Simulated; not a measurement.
A crystal relaxed with r2SCAN has space group Fm-3m (No. 225) and a = 8.054 Å.

| atom | site | x | y | z |
| --- | --- | --- | --- | --- |
| Zr | 4a | 0.0000 | 0.0000 | 0.0000 |
| Xx | 4b | 0.5000 | 0.0000 | 0.0000 |
| F | 24e | 0.2498 | 0.0000 | 0.0000 |

r2SCAN gives a direct gap of 6.80 eV at L. The lowest empty level at Γ lies only 25 meV higher, so the place of the conduction bottom isn't settled. HSE06 gives a direct gap of 8.69 eV at L. The lowest empty level at Γ lies only 26 meV higher, so the place of the conduction bottom isn't settled. The PBE gap is direct at L: 6.26 eV. The lowest empty level at Γ lies only 31 meV higher, so the place of the conduction bottom isn't settled. Meshes: r2SCAN 6×6×6, HSE06 4×4×4, PBE 6×6×6. r2SCAN's ε∞ is 2.1 in all directions.

Question: Which element is Xx?
A. Hg
B. Zn
C. Cd
D. Mg

Answer: B. Xx is Zn: ZrZnF6 (Fm-3m) from a database of computed structures. Around Zr lie 6 F at 2.01 Å; around Zn lie 6 F at 2.01 Å; around F lie 1 Zr at 2.01 Å and 1 Zn at 2.01 Å.

Calculated for a static, non-magnetic cell.

Spin-orbit coupling is left out.

The meshes of the hybrids are coarse, so their gaps aren't converged to the digits shown.

Run times: 7 timed runs behind this (inputs of 8 atoms) took 3.6 to 89 s of wall time each (median 18 s), on 4 threads of Arm Neoverse V1. For example: PBE band structure, 3.6 s; r2SCAN single point, 4.7 s; PBE relaxation, 11 s; r2SCAN relaxation, 18 s; HSE06 single point, 83 s. Each time covers all that its run computed. The hosts were shared, and the program was a development build.
